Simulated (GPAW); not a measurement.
Set up this calculation in GPAW 26.7.0, as an ASE script.

- Task: single point
- Functional: PBE
- Potentials or basis: GPAW PAW data sets (gpaw-data 1.2.1)
- Cutoff: 800 eV
- Basis: pw
- k mesh: 10 × 10 × 10
- Occupations: fermi-dirac, width 0.05 eV
- Spin: no spin polarisation
- Maxiter: 150

Crystal: LiO.

```
O Li
1.0
     2.53812    0.00000    0.00000
     0.00000    2.53812    0.00000
     0.00000    0.00000    2.53812
O Li
1 1
Cartesian
  0.0000 0.0000 0.0000
  1.2691 1.2691 1.2691
```

The cell comes from a database or a generator and needn't be the stable form of this composition.

The input as run:

run.py

```python
from ase import Atoms
from ase.dft.bandgap import bandgap
from ase.io import write
from ase.units import Bohr, GPa
from gpaw import GPAW, PW
from gpaw.elf import elf_from_dft_calculation

atoms = Atoms(['O', 'Li'],
              cell=[[2.538121, 0.0, 0.0],
                    [0.0, 2.538121, 0.0],
                    [0.0, 0.0, 2.538121]],
              scaled_positions=[[0.0, 0.0, 0.0],
                                [0.5, 0.5, 0.5]],
              pbc=True)

calc = GPAW(mode=PW(800),
            xc='PBE',
            kpts={'size': (10, 10, 10), 'gamma': True},
            occupations={'name': 'fermi-dirac', 'width': 0.05},
            nbands=11,
            convergence={'density': 1e-05, 'energy': 1e-05},
            maxiter=150,
            txt='gpaw.txt')
atoms.calc = calc
energy = atoms.get_potential_energy()
forces = atoms.get_forces()
stress = atoms.get_stress()
calc.write('gs.gpw')
write('result.traj', atoms)
print(f'Energy: {energy:.6f} eV')
print('Forces (eV/A):')
print(forces.round(4))
print('Stress (GPa):', (stress / GPa).round(3))
print('Fermi level:', round(calc.get_fermi_level(), 4), 'eV')
print(f'Gap: {bandgap(calc)[0]:.4f} eV, direct: {bandgap(calc, direct=True)[0]:.4f} eV')

# fields on the real-space grid
write('density.cube', atoms, data=calc.get_pseudo_density() * Bohr**3)
write('potential.cube', atoms, data=calc.get_electrostatic_potential())
write('elf.cube', atoms, data=elf_from_dft_calculation(calc).data)
```

Potentials or basis: GPAW PAW data sets (gpaw-data 1.2.1), pw.

The run is started by

```bash
$ OMP_NUM_THREADS=1 python run.py
```

It gave:

```
Pressure               : -3.2 GPa
Band gap on the k mesh : none (metal or under the smearing width)
```

Caveat: an odd number of electrons without spin polarisation forces a metal; a magnetic or distorted state may lie lower.

Wall time 11 s on 1 thread of Arm Neoverse V1 (shared host), peak memory 0.14 GiB.
